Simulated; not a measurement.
**InGa3N4: strain energy, fitted**

InGa3N4, P3m1, a = 3.267 Å, c = 10.719 Å. The structure is a Materials Project entry; whether it is the stable form wasn't checked. The program: r2SCAN, PAW, 500 eV, Γ-centred 12×12×4 mesh on 8 atoms, Gaussian smearing 0.02 eV; no spin polarisation. Series: biaxial strain in the a-b plane, c and atoms relaxed; x is the strain in per cent. y is the free energy over the unstrained cell, V0 = 12.384 Å³/atom.

| x (%) | y (meV/atom) |
| --- | --- |
| -2.0 | 11.94 |
| -1.0 | 2.91 |
| 0.0 | 0.00 |
| 1.0 | ? |
| 2.0 | 10.95 |

Q: Fit y = c2 x² + c3 x³ to the other rows, turn c2 into a modulus, and predict the missing energy.

A: Least squares on the rows shown. y = 2.861 x² − 0.06178 x³. In eV per unit strain² c2 is 28.61; M is the biaxial modulus (E = M V0 ε²): 28.61 × 160.2 / (12.384) = 370 GPa. At x = 1.0 the fit asked for gives 2.80 meV/atom. The run gave 2.81 meV/atom, so the fit is 0.01 meV/atom too low, within twice the rms miss on the fitted rows (0.007 meV/atom).

Cost: 5 runs of about 14 core-minutes in all, on Oxide Virtual Turin-like Processor (Zen 5) (shared hosts).